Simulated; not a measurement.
The system is MnGe.

```xyz
8
Lattice="4.7250 0.0000 0.0000 0.0000 4.7250 0.0000 0.0000 0.0000 4.7250" Properties=species:S:1:pos:R:3 pbc="T T T"
Ge    0.7448    0.7448    0.7448
Ge    3.1073    1.6177    3.9802
Ge    3.9802    3.1073    1.6177
Ge    1.6177    3.9802    3.1073
Mn    4.0771    4.0771    4.0771
Mn    1.7146    3.0104    0.6479
Mn    0.6479    1.7146    3.0104
Mn    3.0104    0.6479    1.7146
```

The cell is a database's computed one.

- Program: an electronic-structure code
- Task: relaxation of cell and atoms
- Functional: r2SCAN
- Potentials or basis: built-in PAW
- Cutoff: 500 eV (not typed: the program's choice for these potentials)
- k mesh: 6 × 6 × 6
- Occupations: fermi-dirac, width 0.05 eV
- Spin: collinear spin, ferromagnetic start
- Starting moments: [0.0, 0.0, 0.0, 0.0, 4.0, 4.0, 4.0, 4.0] μB

At the start: volume 13.19 Å³/atom.

**Question.** How do energy, volume and symmetry change on relaxing?

**Answer.** It ends after 5 steps and the volume is 13.88 Å³/atom (+5.3 %); space group P2_13 (No. 198, to 0.05 Å); moment 10.20 μB per cell.

Step by step:
```
step  energy change (eV)  largest force (eV/Å)  volume (Å³)
   1              0.0000                0.0680       105.49
   2             -0.0518                0.1144       108.12
   3             -0.0751                0.0118       110.85
   4             -0.0751                0.0015       111.05
   5             -0.0784                0.0014       111.05
```

Final structure:
```xyz
8
Lattice="4.8066 0.0000 0.0000 0.0000 4.8066 0.0000 0.0000 0.0000 4.8066" Properties=species:S:1:pos:R:3 pbc="T T T"
Ge    0.7582    0.7582    0.7582
Ge    3.1615    1.6451    4.0484
Ge    4.0484    3.1615    1.6451
Ge    1.6451    4.0484    3.1615
Mn    4.1430    4.1430    4.1430
Mn    1.7397    3.0669    0.6636
Mn    0.6636    1.7397    3.0669
Mn    3.0669    0.6636    1.7397
```

Caveat: the magnetic or orbital state may not be the lowest; the plane-wave basis is chosen anew once the cell has moved, so the energies of steps on either side of that aren't comparable; the PAW data sets come from PBE, with cores solved anew for the run's functional, which leaves a small shift of forces and pressure.

Cost: the r2SCAN cell relaxation behind this (8 atoms in its input) took 5.3 min of wall time on 4 threads of Intel Xeon at 2.5 GHz (Skylake/Cascade Lake), with a peak memory of 1 GiB. Command: `dft run input.yaml --threads 4 --pin off --max-ram 11264MiB --backend cpu --events-out ev --progress --plain --runs-dir out`. The host was shared with other jobs. The program was a development build.
